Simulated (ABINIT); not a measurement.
# CdCl2 (R-3m) in ABINIT: reference runs

How does CdCl2 come out in PBE? The cell is run as given and disturbed.

Program: ABINIT 10.8.3 (patched build). These are calculated values, not measurements. Logs are shortened: lines on timing, memory, paths and dates and some standing lists are left out, and cuts for length are marked. The log counts tension as positive stress, the text compression.

## (1) Starting point

The structure is trigonal, space group R-3m (No. 166). The conventional cell has a = 3.850 Å, b = 3.850 Å, c = 17.460 Å, α = 90.00°, β = 90.00°, γ = 120.00°. Around Cd (site symmetry -3m) lie 6 Cl at 2.66 Å. Around Cl (site symmetry 3m) lie 3 Cd at 2.66 Å.

## (2) Single point, PBE

run.abi

```
pp_dirpath "./"
pseudos "Cd.GGA_PBE-JTH.xml, Cl.GGA_PBE-JTH.xml"

structure "poscar:POSCAR"
natom 3

ecut 25.0
pawecutdg 47.0

kptopt 1
ngkpt 8 8 8
nshiftk 1
shiftk 0.0 0.0 0.0

ixc 11

nband 17
occopt 3
tsmear 0.05 eV

nstep 100
tolvrs 1.0e-9

iomode 3
prtwf 0
prtden 0
prteig 0
prtebands 0
```

POSCAR

```
CdCl2
1.0
    1.9250000000      1.1113992682      5.8200000000
   -1.9250000000      1.1113992682      5.8200000000
    0.0000000000     -2.2227985364      5.8200000000
Cd Cl
1 2
Direct
    0.0000000000      0.0000000000      0.0000000000  Cd
    0.7500000000      0.7500000000      0.7500000000  Cl
    0.2500000000      0.2500000000      0.2500000000  Cl
```

Potentials or basis: JTH PAW PBE v2.0.

On the command line:

```bash
abinit run.abi > log 2>&1
```

run.abo:

```text
.Version 10.8.3 of ABINIT
 Symmetries : space group R-3 m (#166); Bravais hR (rhombohedral)
================================================================================
 Values of the parameters that define the memory need of the present run
     intxc =       0    ionmov =       0      iscf =      17    lmnmax =      18
     lnmax =       6     mgfft =      54  mpssoang =       3    mqgrid =    3001
     natom =       3  nloc_mem =       2    nspden =       1   nspinor =       1
    nsppol =       1      nsym =      12    n1xccc =       1    ntypat =       2
    occopt =       3   xclevel =       2
       mpw =        3023          nfft =      157464          nkpt =          65
 PAW method is used; the additional fine FFT grid is defined by:
   mgfftf=        75    nfftf =    421875
================================================================================
================================================================================

--------------------------------------------------------------------------------
------------- Echo of variables that govern the present computation ------------
--------------------------------------------------------------------------------
 -outvars: echo values of preprocessed input variables --------
            acell      1.0000000000E+00  1.0000000000E+00  1.0000000000E+00 Bohr
              amu      1.12411000E+02  3.54527000E+01
             ecut      2.50000000E+01 Hartree
                       outvar_i_n : Printing only first  50 k-points.
              ixc          11
                       outvar_i_n : Printing only first  50 k-points.
         kptrlatt        8    0    0      0    8    0      0    0    8
          kptrlen      5.82035647E+01
            natom           3
            nband          17
            ngfft          54      54      54
          ngfftdg          75      75      75
             nkpt          65
            nstep         100
             nsym          12
           ntypat           2
                       prtocc : prtvol=0, do not print more k-points.
           occopt           3
        pawecutdg      4.70000000E+01 Hartree
         pawxcdev           0
           prtden           0
        prtebands           0
           prteig           0
            prtwf           0
            rprim      3.6377227924E+00  2.1002402334E+00  1.0998206053E+01
                      -3.6377227924E+00  2.1002402334E+00  1.0998206053E+01
                       0.0000000000E+00 -4.2004804669E+00  1.0998206053E+01
          spgroup         166
           tolvrs      1.00000000E-09
           tsmear      1.83746611E-03 Hartree
            typat      1  2  2
           useylm           1
                       outvars : Printing only first  50 k-points.
           xangst      0.0000000000E+00  0.0000000000E+00  0.0000000000E+00
                       4.2567914122E-17 -3.4072451183E-16  1.3095000000E+01
                       1.0641978530E-17  5.8891610601E-18  4.3650000000E+00
            xcart      0.0000000000E+00  0.0000000000E+00  0.0000000000E+00
                       8.0441699441E-17 -6.4387601175E-16  2.4745963619E+01
                       2.0110424860E-17  1.1128901515E-17  8.2486545396E+00
             xred      0.0000000000E+00  0.0000000000E+00  0.0000000000E+00
                       7.5000000000E-01  7.5000000000E-01  7.5000000000E-01
                       2.5000000000E-01  2.5000000000E-01  2.5000000000E-01
            znucl       48.00000   17.00000

================================================================================

 chkinp: Checking input parameters for consistency.

================================================================================
== DATASET  1 ==================================================================

--- !DatasetInfo
iteration_state: {dtset: 1, }
dimensions: {natom: 3, nkpt: 65, mband: 17, nsppol: 1, nspinor: 1, nspden: 1, mpw: 3023, }
cutoff_energies: {ecut:  25.0, pawecutdg:  47.0, }
electrons: {nelect:   2.60000000E+01, charge:   0.00000000E+00, occopt:   3.00000000E+00, tsmear:   1.83746611E-03, }
meta: {optdriver: 0, ionmov: 0, optcell: 0, iscf: 17, paral_kgb: 0, }
...

 Exchange-correlation functional for the present dataset will be:
  GGA: Perdew-Burke-Ernzerhof functional - ixc=11
  J.P.Perdew, K.Burke, M.Ernzerhof, PRL 77, 3865 (1996)

 Real(R)+Recip(G) space primitive vectors, cartesian coordinates (Bohr,Bohr^-1):
 R(1)=  3.6377228  2.1002402 10.9982061  G(1)=  0.1374486  0.0793560  0.0303080
 R(2)= -3.6377228  2.1002402 10.9982061  G(2)= -0.1374486  0.0793560  0.0303080
 R(3)=  0.0000000 -4.2004805 10.9982061  G(3)=  0.0000000 -0.1587120  0.0303080
 Unit cell volume ucvol=  5.0416382E+02 bohr^3
 Angles (23,13,12)=  3.59964387E+01  3.59964387E+01  3.59964387E+01 degrees

 Coarse grid specifications (used for wave-functions):

 getcut: wavevector=  0.0000  0.0000  0.0000  ngfft=  54  54  54
         ecut(hartree)=     25.000   => boxcut(ratio)=   2.03797

 Fine grid specifications (used for densities):

 getcut: wavevector=  0.0000  0.0000  0.0000  ngfft=  75  75  75
         ecut(hartree)=     47.000   => boxcut(ratio)=   2.03672

--- Pseudopotential description ------------------------------------------------
- pspini: atom type   1  psp file is ./Cd.GGA_PBE-JTH.xml
 Pseudopotential format is: paw10
 basis_size (lnmax)=  6 (lmn_size= 18), orbitals=   0   0   1   1   2   2
 Spheres core radius: rc_sph= 2.50233826
 Shapefunction is BESSEL type: shapef(r,l)=aa(1,l)*jl(q(1,l)*r)+aa(2,l)*jl(q(2,l)*r)
 Radius for shape functions =  2.31074885
 Compensation charge density is not taken into account in XC energy/potential

- pspini: atom type   2  psp file is ./Cl.GGA_PBE-JTH.xml
 Pseudopotential format is: paw10
 basis_size (lnmax)=  4 (lmn_size=  8), orbitals=   0   0   1   1
 Spheres core radius: rc_sph= 1.80364889
 Shapefunction is SIN type: shapef(r)=[sin(pi*r/rshp)/(pi*r/rshp)]**2
 Radius for shape functions =  1.25423680
 Compensation charge density is not taken into account in XC energy/potential

   9.16308706E+02                                ecore*ucvol(ha*bohr**3)
--------------------------------------------------------------------------------

[... 7 lines left out ...]

     iter   Etot(hartree)      deltaE(h)  residm     nres2
 ETOT  1  -77.784443291981    -7.778E+01 2.208E-01 2.182E+01
 ETOT  2  -77.920595626220    -1.362E-01 1.010E-01 2.610E+02
 ETOT  3  -77.922542810820    -1.947E-03 5.422E-02 4.553E+00
 ETOT  4  -77.919015606662     3.527E-03 6.222E-01 1.485E+00
 ETOT  5  -77.917719041895     1.297E-03 2.834E-01 1.565E+00
 ETOT  6  -77.916398134325     1.321E-03 1.458E-01 2.362E+00
 ETOT  7  -77.915810061444     5.881E-04 3.263E-02 3.669E+00
 ETOT  8  -77.916607637444    -7.976E-04 8.070E-03 5.564E+00
 ETOT  9  -77.916747477720    -1.398E-04 2.469E-03 7.863E+00
 ETOT 10  -77.916604452132     1.430E-04 2.023E-03 7.733E+00
 ETOT 11  -77.919749902168    -3.145E-03 7.528E-04 4.377E-03
 ETOT 12  -77.919772467167    -2.256E-05 3.069E-04 2.102E-03
 ETOT 13  -77.919781507353    -9.040E-06 1.581E-04 3.687E-03
 ETOT 14  -77.919782665075    -1.158E-06 2.182E-04 3.598E-03
 ETOT 15  -77.919781644700     1.020E-06 1.459E-04 4.699E-03
 ETOT 16  -77.919783643827    -1.999E-06 2.454E-04 6.413E-03
 ETOT 17  -77.919781903544     1.740E-06 1.220E-04 5.206E-03
 ETOT 18  -77.919774897348     7.006E-06 2.901E-04 2.788E-04
 ETOT 19  -77.919775518480    -6.211E-07 8.506E-05 6.232E-05
 ETOT 20  -77.919775673658    -1.552E-07 2.202E-04 3.794E-06
 ETOT 21  -77.919775712923    -3.927E-08 4.600E-05 2.235E-06
 ETOT 22  -77.919775716311    -3.388E-09 1.475E-04 2.238E-07
 ETOT 23  -77.919775717554    -1.242E-09 4.389E-05 4.725E-08
 ETOT 24  -77.919775718209    -6.551E-10 5.220E-05 7.816E-09
 ETOT 25  -77.919775718318    -1.092E-10 1.201E-05 1.438E-09
 ETOT 26  -77.919775718356    -3.857E-11 3.877E-05 5.764E-10

 At SCF step   26       nres2   =  5.76E-10 < tolvrs=  1.00E-09 =>converged.

 Cartesian components of stress tensor (hartree/bohr^3)
  sigma(1 1)= -4.93659464E-05  sigma(3 2)=  0.00000000E+00
  sigma(2 2)= -4.93659464E-05  sigma(3 1)=  0.00000000E+00
  sigma(3 3)= -4.26021591E-05  sigma(2 1)=  0.00000000E+00

--- !ResultsGS
iteration_state: {dtset: 1, }
comment   : Summary of ground state results
lattice_vectors:
- [  3.6377228,   2.1002402,  10.9982061, ]
- [ -3.6377228,   2.1002402,  10.9982061, ]
- [  0.0000000,  -4.2004805,  10.9982061, ]
lattice_lengths: [  11.77304,   11.77304,   11.77304, ]
lattice_angles: [ 35.996,  35.996,  35.996, ] # degrees, (23, 13, 12)
lattice_volume:   5.0416382E+02
convergence: {deltae: -3.857E-11, res2:  5.764E-10, residm:  3.877E-05, diffor: null, }
etotal    :  -7.79197757E+01
entropy   :   0.00000000E+00
fermie    :   1.04772012E-01
cartesian_stress_tensor: # hartree/bohr^3
- [ -4.93659464E-05,   0.00000000E+00,   0.00000000E+00, ]
- [  0.00000000E+00,  -4.93659464E-05,   0.00000000E+00, ]
- [  0.00000000E+00,   0.00000000E+00,  -4.26021591E-05, ]
pressure_GPa:   1.3861E+00
xred      :
- [  0.0000E+00,   0.0000E+00,   0.0000E+00, Cd]
- [  7.5000E-01,   7.5000E-01,   7.5000E-01, Cl]
- [  2.5000E-01,   2.5000E-01,   2.5000E-01, Cl]
cartesian_forces: # hartree/bohr
- [ -0.00000000E+00,  -0.00000000E+00,  -0.00000000E+00, ]
- [ -9.35794262E-20,   1.10817413E-19,  -1.36563209E-03, ]
- [  9.35794262E-20,  -1.10817413E-19,   1.36563209E-03, ]
force_length_stats: {min:   0.00000000E+00, max:   1.36563209E-03, mean:   9.10421395E-04, }
...

 Integrated electronic density in atomic spheres:
 ------------------------------------------------
 Atom  Sphere_radius  Integrated_density
    1        2.50234         10.31099446
    2        1.80365          4.34206199
    3        1.80365          4.34206199

================================================================================

 ----iterations are completed or convergence reached----

 Mean square residual over all n,k,spin=   57.427E-09; max=  38.774E-06
 reduced coordinates (array xred) for    3 atoms
       0.000000000000      0.000000000000      0.000000000000
       0.750000000000      0.750000000000      0.750000000000
       0.250000000000      0.250000000000      0.250000000000
 rms dE/dt=  1.2263E-02; max dE/dt=  1.5020E-02; dE/dt below (all hartree)
    1       0.000000000000      0.000000000000      0.000000000000
    2       0.015019503151      0.015019503151      0.015019503151
    3      -0.015019503151     -0.015019503151     -0.015019503151

 cartesian coordinates (angstrom) at end:
    1      0.00000000000000     0.00000000000000     0.00000000000000
    2      0.00000000000000    -0.00000000000000    13.09500000000000
    3      0.00000000000000     0.00000000000000     4.36500000000000

 cartesian forces (hartree/bohr) at end:
    1     -0.00000000000000    -0.00000000000000    -0.00000000000000
    2     -0.00000000000000     0.00000000000000    -0.00136563209301
    3      0.00000000000000    -0.00000000000000     0.00136563209301
 frms,max,avg= 6.4376514E-04 1.3656321E-03   0.000E+00  0.000E+00  0.000E+00 h/b

 cartesian forces (eV/Angstrom) at end:
    1     -0.00000000000000    -0.00000000000000    -0.00000000000000
    2     -0.00000000000000     0.00000000000000    -0.07022362568210
    3      0.00000000000000    -0.00000000000000     0.07022362568210
 frms,max,avg= 3.3103735E-02 7.0223626E-02   0.000E+00  0.000E+00  0.000E+00 e/A
 length scales=  1.000000000000  1.000000000000  1.000000000000 bohr
              =  0.529177210544  0.529177210544  0.529177210544 angstroms
 Fermi (or HOMO) energy (hartree) =   0.10477   Average Vxc (hartree)=  -0.32246
 Eigenvalues (hartree) for nkpt=  65  k points:
 kpt#   1, nband= 17, wtk=  0.00195, kpt=  0.0000  0.0000  0.0000 (reduced coord)
  -0.45358   -0.42712   -0.18860   -0.18860   -0.18306   -0.17386   -0.17386   -0.06025
   0.02850    0.02850    0.04356    0.04356    0.04401    0.17684    0.27844    0.38304
   0.38304
      occupation numbers for kpt#   1
   2.00000    2.00000    2.00000    2.00000    2.00000    2.00000    2.00000    2.00000
   2.00000    2.00000    2.00000    2.00000    2.00000    0.00000    0.00000    0.00000
   0.00000
 prteigrs : prtvol=0 or 1, do not print more k-points.

--- !EnergyTerms
iteration_state     : {dtset: 1, }
comment             : Components of total free energy in Hartree
kinetic             :  2.58706852817361E+01
hartree             :  2.09583629079426E+01
xc                  : -1.25330487560684E+01
Ewald energy        : -5.51745299482257E+01
psp_core            :  1.81748207177784E+00
local_psp           : -6.56515781776989E+01
PAW spherical_terms :  6.79285362872029E+00
internal            : -7.79197729918162E+01
'-kT*entropy'       :  1.19772230227730E-15
total_energy        : -7.79197729918162E+01
total_energy_eV     : -2.12030503907947E+03
...

--- !EnergyTermsDC
iteration_state     : {dtset: 1, }
comment             : '"Double-counting" decomposition of free energy'
band_energy         : -3.52299103400335E+00
Ewald energy        : -5.51745299482257E+01
psp_core            :  1.81748207177784E+00
xc_dc               : -1.98435071455575E+01
PAW spherical_terms : -1.19622966234772E+00
internal            : -7.79197757183564E+01
'-kT*entropy'       :  1.19772230227730E-15
total_energy_dc     : -7.79197757183564E+01
total_energy_dc_eV  : -2.12030511327241E+03
...

--- !EnergyTermsWithPAWCore
iteration_state     : {dtset: 1, }
comment             : 'Components of total free energy, including PAW core contributions'
Total energy        : -6.51779775617756E+03
Total energy DC     : -6.51779775890410E+03
Total energy (eV)   : -1.77358312216536E+05
Total energy DC (eV): -1.77358312290729E+05
...

 Cartesian components of stress tensor (hartree/bohr^3)
  sigma(1 1)= -4.93659464E-05  sigma(3 2)=  0.00000000E+00
  sigma(2 2)= -4.93659464E-05  sigma(3 1)=  0.00000000E+00
  sigma(3 3)= -4.26021591E-05  sigma(2 1)=  0.00000000E+00

-Cartesian components of stress tensor (GPa)         [Pressure=  1.3861E+00 GPa]
- sigma(1 1)= -1.45239629E+00  sigma(3 2)=  0.00000000E+00
- sigma(2 2)= -1.45239629E+00  sigma(3 1)=  0.00000000E+00
- sigma(3 3)= -1.25339879E+00  sigma(2 1)=  0.00000000E+00

== END DATASET(S) ==============================================================
================================================================================

 -outvars: echo values of variables after computation  --------
            acell      1.0000000000E+00  1.0000000000E+00  1.0000000000E+00 Bohr
           etotal     -7.7919775718E+01
            fcart     -0.0000000000E+00 -0.0000000000E+00 -0.0000000000E+00
                      -9.3579426238E-20  1.1081741277E-19 -1.3656320930E-03
                       9.3579426238E-20 -1.1081741277E-19  1.3656320930E-03
            rprim      3.6377227924E+00  2.1002402334E+00  1.0998206053E+01
                      -3.6377227924E+00  2.1002402334E+00  1.0998206053E+01
                       0.0000000000E+00 -4.2004804669E+00  1.0998206053E+01
           strten     -4.9365946366E-05 -4.9365946430E-05 -4.2602159051E-05
                       0.0000000000E+00  0.0000000000E+00  0.0000000000E+00
           xangst      0.0000000000E+00  0.0000000000E+00  0.0000000000E+00
                       4.2567914122E-17 -3.4072451183E-16  1.3095000000E+01
                       1.0641978530E-17  5.8891610601E-18  4.3650000000E+00
             xred      0.0000000000E+00  0.0000000000E+00  0.0000000000E+00
                       7.5000000000E-01  7.5000000000E-01  7.5000000000E-01
                       2.5000000000E-01  2.5000000000E-01  2.5000000000E-01
 Calculation completed.
```

Wall time 7.7 min (1 thread of Arm Neoverse V1, shared host); peak memory 0.34 GiB.

What came out:

```
Free energy                                           : -2120.3051 eV
Pressure                                              : 1.4 GPa
Largest force                                         : 0.070 eV/Å
Band gap on the k mesh                                : 3.40 eV, indirect (least direct gap 3.61 eV)
Valence electrons inside the program's atomic spheres : Cd 10.31; Cl 4.34
```

Forces on the atoms (eV/Å):
```
Cd   0.000  0.000  0.000
Cl   0.000  0.000 -0.070
Cl   0.000  0.000  0.070
```

Levels at points of the mesh, in eV from the valence-band top:
```csv
k point,band 10,band 11,band 12,band 13,band 14,band 15,band 16,band 17
"(0.00, 0.00, 0.00)",-0.64,-0.23,-0.23,-0.21,3.40,6.17,9.01,9.01
"(0.50, 0.00, 0.00)",-1.57,-1.41,-0.69,-0.37,4.92,7.36,9.11,9.80
"(0.50, 0.50, 0.00)",-1.62,-1.16,-0.09,0.00,4.37,6.55,8.91,9.37
"(0.50, 0.50, 0.50)",-0.77,-0.77,-0.10,-0.10,4.53,6.22,9.33,9.33
```

Caveat: the cell's inner coordinates are idealised or old, which leaves forces on the atoms. A k mesh can miss the band edges.

(Continued in part 2 of 2.)
